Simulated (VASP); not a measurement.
Runs of VASP 6.6.1 on TlCl. The structure is cubic, space group Fm-3m (No. 225). The conventional cell has a = 5.533 Å, b = 5.533 Å, c = 5.533 Å, α = 90.00°, β = 90.00°, γ = 90.00°. Tl (site symmetry m-3m) has 6 Cl at 2.77 Å as nearest neighbours. Cl (site symmetry m-3m) is surrounded by 6 Tl at 2.77 Å. The cell comes from a database or a generator and needn't be the stable form of this composition.

| task | cell | cutoff (eV) | gap on the mesh (eV) | pressure (GPa) |
| --- | --- | --- | --- | --- |
| single point | Fm-3m, 21.17 Å³/atom | 520 | 0.08 | 29.9 |
| single point | Fm-3m, 34.79 Å³/atom | 520 | 2.56 | 0.0 |
| single point | Fm-3m, 24.56 Å³/atom | 520 | (a) | 14.9 |
| relaxation of cell and atoms | relaxed | 600 | 2.56 | 0.0 |

Alike in all rows: level PBE; potentials or basis VASP PAW PBE potentials, release 64 (Tl_d, Cl); no spin polarisation; k mesh 8 × 8 × 8; smearing gaussian 0.02 eV.

Task: Estimate the missing entries.

Result: (a) 0.95.

Caveats: spin-orbit coupling is left out, which as a rule narrows the gap of such compounds by several tenths of an eV; the pressure on the cell as given is tens of GPa (some runs).

A k mesh can miss the band edges, and the runs leave out spin-orbit coupling on Tl.

Wall time of the runs with 2 atoms in the input: PBE single point (3 runs), 14 to 26 s each; PBE cell relaxation, 45 s. They ran on one MPI rank of AMD EPYC 9R45 (Zen 5). Launch command: `mpirun -np 1 vasp_std > vasp.out`. The times give a sense of scale, and aren't a controlled comparison. The hosts were shared, so the times are rough.
